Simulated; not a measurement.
# PtSeS (P3m1): further runs

One crystal, PtSeS, is run at these levels: PBEsol; tasks: single point, equation of state.

Program: an electronic-structure code. These are calculated values, not measurements. Logs are shortened: lines on timing, memory, paths and dates and some standing lists are left out, and cuts for length are marked.

## 1. The crystal as given

The structure is trigonal, space group P3m1 (No. 156). Conventional cell: a = 3.682 Å, b = 3.682 Å, c = 5.426 Å, α = 90.00°, β = 90.00°, γ = 120.00°. Pt (site symmetry 3m) has 3 S at 2.44 Å and 3 Se at 2.51 Å as nearest neighbours. Around Se (site symmetry 3m) lie 3 Pt at 2.51 Å. S (site symmetry 3m) is surrounded by 3 Pt at 2.44 Å.

The cell comes from a database or a generator and needn't be the stable form of this composition.

## 2. Single point, PBEsol, 19.97 Å³/atom (volume scaled by 0.94)

Contents of input.yaml:

```yaml
crystal:
  lattice:
    - [3.607309584, 0.0, 0.0]
    - [-1.803654792, 3.1240217391, 0.0]
    - [0.0, 0.0, 5.3156064686]
  atoms:
    - { symbol: Pt, position: [0.3333333333, 0.6666666667, 0.008069] }
    - { symbol: Se, position: [0.0, 0.0, 0.76167] }
    - { symbol: S, position: [0.6666666667, 0.3333333333, 0.230261] }
kpoints:
  mp_grid: { grid: [8, 8, 5] }
scf:
  occupations: { method: fermi_dirac, width: 0.05 }
hamiltonian:
  xc: pbesol
  pseudopotentials: { kind: all_electron, lapw: { basis_error: 0.002 } }
output:
  forces: true
  stress: true
  eigenvalues: true
```

Potentials or basis: all-electron LAPW, scalar-relativistic.

Run with:

```
> dft run input.yaml --threads 2 --pin off --max-ram 6144MiB --backend cpu --events-out ev --progress --plain --runs-dir out
```

Output:

```text
Warning: RAYON_NUM_THREADS=2 ignored (pool sized by the plan → 2); use --threads N
LAPW: plane waves up to 8.920 Å⁻¹, error target 2.0e-3 eV per atom; small_component_spin mean_spin; S in spheres of 1.114 Å, 14 of its electrons in bands, Dirac shells []; Se in spheres of 1.180 Å, 24 of its electrons in bands, Dirac shells []; Pt in spheres of 1.280 Å, 42 of its electrons in bands, Dirac shells [] (how accurate: hamiltonian.pseudopotentials.lapw.basis_error, Limitations)
Engine: dft, x86_64-unknown-linux-gnu
Pseudopotentials: kind: all_electron
Pseudopotential: Pt, LAPW, valence charge 42, lapw/all_electron/scalar/gaussian/Pt, Koelling and Harmon's equation, gaussian nucleus
Pseudopotential: Se, LAPW, valence charge 24, lapw/all_electron/scalar/gaussian/Se, Koelling and Harmon's equation, gaussian nucleus
Pseudopotential: S, LAPW, valence charge 14, lapw/all_electron/scalar/gaussian/S, Koelling and Harmon's equation, gaussian nucleus
Functional definition: PBEsol
  exchange = pbesol_x
  correlation = pbesol_c
Crystal: 3 atoms, lattice volume = 59.903 Å³
Basis set: ecut = 303.14102407026127 eV, 723 PW (Γ), exchange–correlation at level 2
Bands: 48, of which v1, the nominal top of the filled ones, is band 40 counted from 1 (39 counted from 0)
Symmetry: 6 space group operations
Space group: P3m1 (ITA 156), of the structure as read, at distance tolerance 3.9e-5 Å
k-points: 40 of 320 (time reversal used)
Non-local potential: Pt, projectors of the file, none
Non-local potential: Se, projectors of the file, none
Non-local potential: S, projectors of the file, none
Initial density: superposition of atomic densities (chi_scale 0.1, normalization cell, long waves kept (reshape's long-wave potential 0.03 eV rms))
Initial wavefunctions: plane waves of lowest kinetic energy (no species holds an atomic orbital)
Functional: x = pbesol(κ = 0.804, μ = 0.12345679012345678), c = pbesol(β = 0.046)
iter 1 solved again at ethr=2.88e-3 eV; its pass at ethr=1.00e-1 eV (dr2=2.31e0 eV) is discarded
SCF iter   1: F=—  HF=-577746.758656 eV  |F-HF|=—  |Δ(HF+E_count)|=         —  Δρ=5.05e-2  dr2=2.31e0  ethr=2.88e-3  ⟨swp⟩=2.0  Hψ=12039  notcnv=0
preconditioner: auto → Resta (q_TF=auto, 2.863 Å⁻¹)  ε∞=4.5  [insulator: Δε(μ)=1.172 eV  Ē_g=11.967 eV  σ=0.050 eV  W_gap=1.00  n_scr=22 (ndim 8)  ℏωp=22.5 eV  f_vac=0.182  D(μ)=0.00/eV (n_scr^D=0)  ε∞_Penn≈4.5]
SCF iter   2: F=—  HF=-577746.207386 eV  |F-HF|=—  |Δ(HF+E_count)|=   5.51e-1  Δρ=2.82e-2  dr2=1.08e0  ethr=2.88e-3  ⟨swp⟩=3.0  Hψ=6070  notcnv=0
preconditioner: auto → LDOS  [insulator: Δε(μ)=0.134 eV  Ē_g=12.455 eV  σ=0.050 eV  W_gap=0.50  n_scr=22 (ndim 8)  ℏωp=22.5 eV  f_vac=0.190  D(μ)=0.49/eV (n_scr^D=2)  ε∞_Penn≈4.3  β→1.0]
iter 3 solved again at ethr=1.93e-5 eV; its pass at ethr=1.35e-3 eV (dr2=1.55e-2 eV) is discarded
SCF iter   3: F=—  HF=-577745.669021 eV  |F-HF|=—  |Δ(HF+E_count)|=   5.38e-1  Δρ=6.19e-3  dr2=1.55e-2  ethr=1.93e-5  ⟨swp⟩=2.0  Hψ=9698  notcnv=0
SCF iter   4: F=—  HF=-577745.667420 eV  |F-HF|=—  |Δ(HF+E_count)|=         —  Δρ=2.27e-3  dr2=1.13e-2  ethr=1.93e-5  ⟨swp⟩=2.1  Hψ=5695  notcnv=0
the basis was enlarged: its passes take 457.7 KiB over the memory plan, 2 of 2 planned eigensolver slots
SCF iter   5: F=—  HF=-577745.662361 eV  |F-HF|=—  |Δ(HF+E_count)|=   5.06e-3  Δρ=7.06e-4  dr2=1.14e-3  ethr=1.41e-5  ⟨swp⟩=2.1  Hψ=5603  notcnv=0
SCF iter   6: F=—  HF=-577745.662090 eV  |F-HF|=—  |Δ(HF+E_count)|=   2.72e-4  Δρ=1.60e-4  dr2=8.75e-6  ethr=1.43e-6  ⟨swp⟩=2.0  Hψ=5580  notcnv=0
SCF iter   7: F=—  HF=-577745.662093 eV  |F-HF|=—  |Δ(HF+E_count)|=   3.71e-6  Δρ=4.94e-5  dr2=1.52e-6  ethr=1.09e-8  ⟨swp⟩=3.0  Hψ=5869  notcnv=0
SCF iter   8: F=—  HF=-577745.662093 eV  |F-HF|=—  |Δ(HF+E_count)|=   2.05e-7  Δρ=1.39e-5  dr2=2.57e-7  ethr=1.90e-9  ⟨swp⟩=3.0  Hψ=5796  notcnv=0
SCF iter   9: F=-577745.662093 eV  HF=-577745.662093 eV  |F-HF|=1.23e-8  |Δ(HF+E_count)|=   5.24e-9  Δρ=5.58e-6  dr2=2.57e-8  ethr=3.21e-10  ⟨swp⟩=3.0  Hψ=5661  notcnv=0
SCF 1 converged in 9 iterations: F = -577745.662093 eV  dr2 = 2.57e-8
SCF converged after 9 iterations
Free energy (F): -577745.662093 eV
Harris-Foulkes:  -577745.662093 eV  (|F-HF|=1.23e-8)
Internal energy: -577745.661938 eV  (E = F + TS)
E sigma→0 (E₀):  -577745.662016 eV
Entropy (-TS):   -0.000155 eV (-0.052 meV/atom)
Fermi energy:    13.508683 eV
--- Per-component energies (eV) ---
  E_band       = -6678.842497
  E_kinetic    = 647214.078504
  E_xc         = -12583.825141
  E_electrostatic = -1212375.915300  (all electrons and nuclei)
  E_smearing   = -0.000155  (= −TS)
  E_closure    = 0.000000  (closes the sum)
  E_atoms      = -577729.312125  (free atoms, spherical and without spin; not in F)
  Σ components = -577745.662093   (vs F -577745.662093, Δ=0.00e0)
  Basis errors (estimates in eV, not in F): energy 6.2e-4 per atom: plane waves 5.5e-4 (3.2e-4 summed), levels above the bands 1.4e-92, relativity 5.2e-8, radial functions 6.5e-5, core shells 1.2e-6; eigenvalues (radial functions only) 2.0e-6; not estimated: angular momenta, meshes, grids; target (lapw.basis_error) 2.0e-3; muffin-tin radii S 1.114 Å, Se 1.180 Å, Pt 1.280 Å
--- Forces (eV/Å), atoms counted from 1 ---
  atom   1  Pt    -0.00000000    -0.00000000     0.08913746
  atom   2  Se    -0.00000000    -0.00000000    -0.34504436
  atom   3  S     -0.00000000     0.00000000     0.25590965
  max |Σ_I F_I| component: 2.74e-6 eV/Å
--- Stress (GPa, compression-positive) ---
        3.176285      -0.000000      -0.000000
       -0.000000       3.176285       0.000000
       -0.000000       0.000000       1.247114
  P = ⅓ Tr σ = 2.5332 GPa (25.332 kbar)
--- Band table (eV; the first three rows and the last of 40) ---
  k-point 0: bands = ["-290.8304", "-290.8304", "-290.7094", "-290.7094", "-290.7014", "-194.8688", "-192.4668", "-137.5466", "-137.5466", "-137.4994", "-134.5462", "-134.5462", "-134.5065", "-86.1702", "-54.7638", "-54.7550", "-54.7550", "-54.7006", "-54.6809", "-54.6809", "-54.5991", "-40.3693", "-40.3693", "-40.2920", "-34.9848", "-34.9848", "-34.9549", "-34.9549", "-34.9426", "-2.0946", "0.6213", "6.4008", "6.7802", "6.7802", "9.3992", "9.3992", "11.0425", "12.3583", "12.3583", "13.2477", "15.4323", "15.4323", "17.6202", "18.1354", "21.0196", "21.0196", "24.8622", "25.7122"]
  k-point 1: bands = ["-290.8304", "-290.8304", "-290.7094", "-290.7094", "-290.7014", "-194.8688", "-192.4668", "-137.5466", "-137.5466", "-137.4994", "-134.5462", "-134.5462", "-134.5065", "-86.1702", "-54.7638", "-54.7550", "-54.7550", "-54.7006", "-54.6809", "-54.6809", "-54.5991", "-40.3693", "-40.3693", "-40.2920", "-34.9848", "-34.9848", "-34.9549", "-34.9549", "-34.9426", "-2.0077", "0.4046", "6.7786", "6.7871", "6.7871", "9.3937", "9.3937", "10.9781", "12.2844", "12.2844", "12.7130", "15.5876", "15.5876", "17.7874", "18.7952", "20.9377", "20.9377", "23.8583", "24.8252"]
  k-point 2: bands = ["-290.8304", "-290.8304", "-290.7094", "-290.7094", "-290.7014", "-194.8688", "-192.4668", "-137.5466", "-137.5466", "-137.4994", "-134.5462", "-134.5462", "-134.5065", "-86.1702", "-54.7638", "-54.7550", "-54.7550", "-54.7006", "-54.6809", "-54.6809", "-54.5991", "-40.3692", "-40.3692", "-40.2920", "-34.9848", "-34.9848", "-34.9548", "-34.9548", "-34.9426", "-1.8374", "0.0456", "6.7984", "6.7984", "7.4890", "9.3852", "9.3852", "10.7141", "12.0120", "12.1727", "12.1727", "15.8460", "15.8460", "18.2190", "19.7461", "20.7639", "20.7639", "22.5752", "24.1654"]
  k-point 39: bands = ["-290.8304", "-290.8304", "-290.7094", "-290.7094", "-290.7014", "-194.8688", "-192.4668", "-137.5466", "-137.5466", "-137.4994", "-134.5462", "-134.5462", "-134.5065", "-86.1698", "-54.7637", "-54.7550", "-54.7550", "-54.7006", "-54.6809", "-54.6809", "-54.5990", "-40.3833", "-40.3788", "-40.2902", "-34.9849", "-34.9842", "-34.9552", "-34.9543", "-34.9421", "-0.1738", "0.1712", "6.4723", "7.0373", "7.5649", "8.6201", "8.9509", "9.6731", "10.0049", "11.1470", "11.4508", "14.7257", "15.3975", "19.2841", "20.3731", "21.0178", "21.6121", "22.9255", "23.6081"]
```

Wall time 50 s (2 threads of AMD EPYC 7R43 (Zen 3), shared host); peak memory 0.48 GiB.

Results:

```
Free energy            : -577745.6621 eV
Pressure               : 2.5 GPa
Largest force          : 0.345 eV/Å
Band gap on the k mesh : 0.58 eV, indirect (least direct gap 0.82 eV)
```

Caveat: spin-orbit coupling is left out, which moves the levels of the heavy elements; an odd mesh through Γ misses points on the zone boundary, where band edges often lie.

## 3. Single point, PBEsol, 20.39 Å³/atom (volume scaled by 0.96)

Edit input.yaml of step 2 so:

```diff
@@ -2,5 +2,5 @@
   lattice:
-    - [3.607309584, 0.0, 0.0]
-    - [-1.803654792, 3.1240217391, 0.0]
-    - [0.0, 0.0, 5.3156064686]
+    - [3.6327140096, 0.0, 0.0]
+    - [-1.8163570048, 3.1460226171, 0.0]
+    - [0.0, 0.0, 5.3530415504]
   atoms:
```

Potentials or basis: all-electron LAPW, scalar-relativistic.

Run with:

```
> dft run input.yaml --threads 2 --pin off --max-ram 6144MiB --backend cpu --events-out ev --progress --plain --runs-dir out
```

It took 45 s on 2 threads of AMD EPYC 7R43 (Zen 3), shared host; peak memory 0.49 GiB.

It converged, with:

| Item | Value |
| --- | --- |
| Free energy | -577745.6707 eV |
| Pressure | -0.3 GPa |
| Largest force | 0.039 eV/Å |
| Band gap on the k mesh | 0.55 eV, indirect (least direct gap 0.81 eV) |

Caveat: spin-orbit coupling is left out, which moves the levels of the heavy elements; an odd mesh through Γ misses points on the zone boundary, where band edges often lie.

## 4. Single point, PBEsol, 20.82 Å³/atom (volume scaled by 0.98)

Edit input.yaml of step 3 so:

```diff
@@ -2,5 +2,5 @@
   lattice:
-    - [3.6327140096, 0.0, 0.0]
-    - [-1.8163570048, 3.1460226171, 0.0]
-    - [0.0, 0.0, 5.3530415504]
+    - [3.6577680014, 0.0, 0.0]
+    - [-1.8288840007, 3.1677200104, 0.0]
+    - [0.0, 0.0, 5.3899602449]
   atoms:
```

Run with:

```
> dft run input.yaml --threads 2 --pin off --max-ram 6144MiB --backend cpu --events-out ev --progress --plain --runs-dir out
```

Run time: 45 s. Hardware: 2 threads of AMD EPYC 7R43 (Zen 3), shared host; peak memory 0.49 GiB.

It converged, with:

```yaml
Free_energy: -577745.6581 eV
Pressure: -2.8 GPa
Largest_force: 0.247 eV/Å
Band_gap_on_the_k_mesh: 0.52 eV, indirect (least direct gap 0.80 eV)
```

Caveat: spin-orbit coupling is left out, which moves the levels of the heavy elements; an odd mesh through Γ misses points on the zone boundary, where band edges often lie; this functional lacks dispersion, which binds the layers, so the pressure and a relaxed spacing across them are unreliable.

## 5. Single point, PBEsol, 21.24 Å³/atom

Edit input.yaml of step 4 so:

```diff
@@ -2,5 +2,5 @@
   lattice:
-    - [3.6577680014, 0.0, 0.0]
-    - [-1.8288840007, 3.1677200104, 0.0]
-    - [0.0, 0.0, 5.3899602449]
+    - [3.6824833998, 0.0, 0.0]
+    - [-1.8412416999, 3.1891241733, 0.0]
+    - [0.0, 0.0, 5.42638]
   atoms:
```

Run with:

```
> dft run input.yaml --threads 2 --pin off --max-ram 6144MiB --backend cpu --events-out ev --progress --plain --runs-dir out
```

Run time: 31 s. Hardware: 2 threads of AMD EPYC 7R43 (Zen 3), shared host; peak memory 0.49 GiB.

It converged, with:

```yaml
Free_energy: -577745.6268 eV
Pressure: -5.0 GPa
Largest_force: 0.504 eV/Å
Band_gap_on_the_k_mesh: 0.50 eV, indirect (least direct gap 0.79 eV)
```

Caveat: spin-orbit coupling is left out, which moves the levels of the heavy elements; an odd mesh through Γ misses points on the zone boundary, where band edges often lie; this functional lacks dispersion, which binds the layers, so the pressure and a relaxed spacing across them are unreliable.

## 6. Single point, PBEsol, 21.67 Å³/atom (volume scaled by 1.02)

Edit input.yaml of step 5 so:

```diff
@@ -2,5 +2,5 @@
   lattice:
-    - [3.6824833998, 0.0, 0.0]
-    - [-1.8412416999, 3.1891241733, 0.0]
-    - [0.0, 0.0, 5.42638]
+    - [3.7068714178, 0.0, 0.0]
+    - [-1.8534357089, 3.2102448165, 0.0]
+    - [0.0, 0.0, 5.4623173387]
   atoms:
```

Potentials or basis: all-electron LAPW, scalar-relativistic.

Run with:

```
> dft run input.yaml --threads 2 --pin off --max-ram 6144MiB --backend cpu --events-out ev --progress --plain --runs-dir out
```

Wall time 36 s (2 threads of AMD EPYC 7R43 (Zen 3), shared host); peak memory 0.5 GiB.

It converged, with:

* Free energy: -577745.5789 eV
* Pressure: -7.0 GPa
* Largest force: 0.740 eV/Å
* Band gap on the k mesh: 0.47 eV, indirect (least direct gap 0.78 eV)

Caveat: spin-orbit coupling is left out, which moves the levels of the heavy elements; an odd mesh through Γ misses points on the zone boundary, where band edges often lie; this functional lacks dispersion, which binds the layers, so the pressure and a relaxed spacing across them are unreliable.

## 7. Single point, PBEsol, 22.09 Å³/atom (volume scaled by 1.04)

Edit input.yaml of step 6 so:

```diff
@@ -2,5 +2,5 @@
   lattice:
-    - [3.7068714178, 0.0, 0.0]
-    - [-1.8534357089, 3.2102448165, 0.0]
-    - [0.0, 0.0, 5.4623173387]
+    - [3.7309426859, 0.0, 0.0]
+    - [-1.865471343, 3.2310911461, 0.0]
+    - [0.0, 0.0, 5.4977879257]
   atoms:
```

Run with:

```
> dft run input.yaml --threads 2 --pin off --max-ram 6144MiB --backend cpu --events-out ev --progress --plain --runs-dir out
```

Wall time 44 s (2 threads of AMD EPYC 7R43 (Zen 3), shared host); peak memory 0.48 GiB.

The run converged. Its results:

* Free energy: -577745.5164 eV
* Pressure: -8.7 GPa
* Largest force: 0.955 eV/Å
* Band gap on the k mesh: 0.45 eV, indirect (least direct gap 0.77 eV)

Caveat: spin-orbit coupling is left out, which moves the levels of the heavy elements; an odd mesh through Γ misses points on the zone boundary, where band edges often lie; this functional lacks dispersion, which binds the layers, so the pressure and a relaxed spacing across them are unreliable.

## 8. Single point, PBEsol, 22.52 Å³/atom (volume scaled by 1.06)

Edit input.yaml of step 7 so:

```diff
@@ -2,5 +2,5 @@
   lattice:
-    - [3.7309426859, 0.0, 0.0]
-    - [-1.865471343, 3.2310911461, 0.0]
-    - [0.0, 0.0, 5.4977879257]
+    - [3.7547072928, 0.0, 0.0]
+    - [-1.8773536464, 3.2516718994, 0.0]
+    - [0.0, 0.0, 5.5328066273]
   atoms:
```

Run with:

```
> dft run input.yaml --threads 2 --pin off --max-ram 6144MiB --backend cpu --events-out ev --progress --plain --runs-dir out
```

Run time: 39 s. Hardware: 2 threads of AMD EPYC 7R43 (Zen 3), shared host; peak memory 0.49 GiB.

The run converged. Its results:

| Quantity | Value |
| --- | --- |
| Free energy | -577745.4409 eV |
| Pressure | -10.2 GPa |
| Largest force | 1.151 eV/Å |
| Band gap on the k mesh | 0.43 eV, indirect (least direct gap 0.76 eV) |

Caveat: spin-orbit coupling is left out, which moves the levels of the heavy elements; an odd mesh through Γ misses points on the zone boundary, where band edges often lie; this functional lacks dispersion, which binds the layers, so the pressure and a relaxed spacing across them are unreliable; forces of over 1 eV/Å show positions far from the minimum, so gaps and moduli don't describe the material at rest.

## 9. Equation of state, PBEsol

Potentials or basis: all-electron LAPW, scalar-relativistic.

This step only gathers the single runs of the series.

Results:

```
Equilibrium volume                        : 20.34 Å³/atom
Bulk modulus at fixed shape and positions : 129 GPa
Pressure derivative of the bulk modulus   : 4.9
```

Energy against volume, from the lowest point:
```csv
volume (Å³/atom),energy (meV/atom)
19.968,2.87
20.393,0.00
20.817,4.19
21.242,14.64
21.667,30.60
22.092,51.45
22.517,76.60
```

Caveat: the cell was scaled at fixed shape and fractional positions, which overstates the stiffness of a crystal with free parameters, most of all of layers and chains; this functional lacks dispersion, which binds the layers, so the pressure and a relaxed spacing across them are unreliable. Spin-orbit coupling is left out, which matters for the levels of Pt.
